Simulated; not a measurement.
Input for the program (plane-wave DFT), GeAs:

```yaml
crystal:
  lattice:
    - [-1.8575, 1.8575, 2.916]
    - [1.8575, -1.8575, 2.916]
    - [1.8575, 1.8575, -2.916]
  atoms:
    - { symbol: Ge, position: [0.0, 0.0, 0.0] }
    - { symbol: As, position: [0.414, 0.414, 0.0] }
basis:
  ecutwfc: 420
kpoints:
  mp_grid: { kspacing: 0.56 }
hamiltonian:
  xc: pbe
scf:
  occupations: { method: gaussian, width: 0.1 }
  mixing: { ndim: 2, preconditioner: local_kerker }
  initial_density: { chi_scale: 0, normalization: atom }
  max_iter: 93
output:
  forces: true
  stress: true
  eigenvalues: true
```

Command:

```bash
dft run input.yaml --threads 1 --pin off --max-ram 1331MiB --backend cpu --events-out ev --progress --plain --runs-dir out
```

From the log (HF is the Harris–Foulkes energy, dr2 the density residual in eV):

```text
Pseudopotential: Ge, paw, valence charge 14, recommended cutoff 420 eV (normal)
Pseudopotential: As, paw, valence charge 15, recommended cutoff 420 eV (normal)
Crystal: 2 atoms, lattice volume = 40.244 Å³
Basis set: ecut = 420 eV, 797 PW (Γ), exchange–correlation on 54×54×54 points (8 copies of the dense FFT grid, shifted against one another)
Bands: 19, of which v1, the nominal top of the filled ones, is band 15 counted from 1 (14 counted from 0)
Symmetry: 8 space group operations
Space group: I4mm (ITA 107), of the structure as read, at distance tolerance 3.4e-5 Å
k-points: 18 of 125 (time reversal used)
Initial density: superposition of atomic densities
SCF iter   1: HF=-9150.976235 eV  Δρ=2.47e-2  dr2=1.89e-1
SCF iter   2: HF=-9150.969567 eV  Δρ=1.52e-2  dr2=6.46e-2
SCF iter   3: HF=-9150.971095 eV  Δρ=1.94e-3  dr2=1.21e-3
SCF iter   4: HF=-9150.969967 eV  Δρ=7.76e-4  dr2=2.38e-4
   ...
SCF iter   7: HF=-9150.969753 eV  Δρ=3.37e-5  dr2=3.61e-7
SCF iter   8: HF=-9150.969753 eV  Δρ=2.04e-5  dr2=1.26e-7
SCF iter   9: F=-9150.969753 eV  HF=-9150.969753 eV  Δρ=7.30e-6  dr2=1.93e-8
SCF 1 converged in 9 iterations: F = -9150.969753 eV  dr2 = 1.93e-8
SCF converged after 9 iterations
Free energy (F): -9150.969753 eV
E sigma→0 (E₀):  -9150.967598 eV
Entropy (-TS):   -0.004310 eV (-2.155 meV/atom)
Fermi energy:    10.253631 eV
--- Forces (eV/Å), atoms counted from 1 ---
  atom   1  Ge    -0.00000000     0.00000000    -0.70995719
  atom   2  As     0.00000000     0.00000000     0.70995368
--- Stress (GPa, compression-positive) ---
        1.158046       0.000000      -0.000000
        0.000000       1.158046       0.000000
       -0.000000       0.000000       7.676892
  P = ⅓ Tr σ = 3.3310 GPa (33.310 kbar)
```

The inputs are trials, many of them unsound on purpose. Their numbers show the effect of the settings and aren't properties of the material.

Time and hardware: of two timed runs behind this (PBE single point; inputs of 2 atoms), the shorter needed 3.9 s of wall time and the longer 4.6 s, on one thread (processor not recorded). The program was a development build.
